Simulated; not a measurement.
# Forms of BiTe: one energy to predict

All numbers below come from DFT PBE, scalar-relativistic, plane waves, PAW. All cells share a 420 eV cutoff and Γ-centred k meshes spaced at most about 0.3 Å⁻¹ (about 0.25 or finer for metals, 2π included). No spin polarisation.

All energies are static (0 K, no zero-point motion). Rows are sorted by volume; energies count from the lowest form computed. Coordination counts Te atoms around Bi (those within 1.25 times the shortest such distance or 1.15 times the sum of covalent radii; the shortest distance is added where it is long for a bond; a slash parts the counts of unlike sites). The table shows 6 of 8 forms computed.

| row | form | source | atoms | coordination | V (Å³/atom) | gap on mesh (eV) | ΔE (meV/atom) |
| --- | --- | --- | --- | --- | --- | --- | --- |
| 1 | P6/mmm | invented | 2 | Bi 2 | 32.5 | 0 | 296 |
| 2 | tungsten carbide type, P-6m2 | invented | 2 | Bi 6 | 33.1 | 0 | 203 |
| 3 | rock salt type, Fm-3m | COD | 2 | Bi 6 | 34.4 | 0 | ? |
| 4 | P-3m1 | COD | 12 | Bi 3 from 3.7 Å/6 | 36.3 | 0 | 0 |
| 5 | P6_3/mmc | invented | 4 | Bi 5 | 42.3 | 0 | 291 |
| 6 | zinc blende type, F-43m | invented | 2 | Bi 4 | 47.2 | 0 | 372 |

The cell of row 3:

Space group Fm-3m (No. 225). a = 6.502 Å, b = 6.502 Å, c = 6.502 Å, α = 90.00°, β = 90.00°, γ = 90.00°
```json
{"atom": "Bi", "site": "4a", "symmetry": "m-3m", "x": "0.0000", "y": "0.0000", "z": "0.0000"}
{"atom": "Te", "site": "4b", "symmetry": "m-3m", "x": "0.5000", "y": "0.0000", "z": "0.0000"}
```

Problem. How far above the lowest form does the open row lie?

Solution. 128 meV/atom, which puts it above row 4 and below row 2. Counting Te atoms around Bi, row 3 has Bi 6 and the lowest form (row 4) has Bi 3 from 3.7 Å/6.

The lowest form is a structure that the Crystallography Open Database (COD) lists.

Weakly bound directions are ill-defined at this level, which has no dispersion term (P-3m1), and this can change margins and order among such cells. These runs have no spin–orbit coupling, which can matter for Bi and Te. In Fm-3m, P-6m2, P6/mmm, F-43m an odd number of electrons in the primitive cell allows no gap without spin; a larger cell or a magnetic state could open one. Cells relaxed within their symmetry can be saddle points. Some types were kept out of the candidates beforehand, so the set may lack a known form.

The rock salt form lies 128 meV/atom above the layered P-3m1 form, and electron count offers a likely reason. BiTe has one valence electron more per formula unit than PbTe, and in rock salt that electron must enter antibonding p states. The layered structure avoids formal Bi(II) by combining Bi₂Te₃-like slabs, where Bi is trivalent, with bilayers held together by Bi–Bi bonds. The Te contacts from 3.7 Å are therefore weak links between layers, not the main bonding of those Bi atoms.

Rock salt also lies below the tungsten carbide type, although both have six Te neighbours around Bi. Octahedral coordination lets p orbitals bond along straight Te–Bi–Te lines, which a trigonal prism does not. Te count alone does not order the energies, since zinc blende with Bi 4 lies above P6/mmm with Bi 2.

Rock salt's smaller volume suggests that pressure would favour it over P-3m1, but part of that difference may reflect overestimated interlayer spacing, so no transition pressure follows.
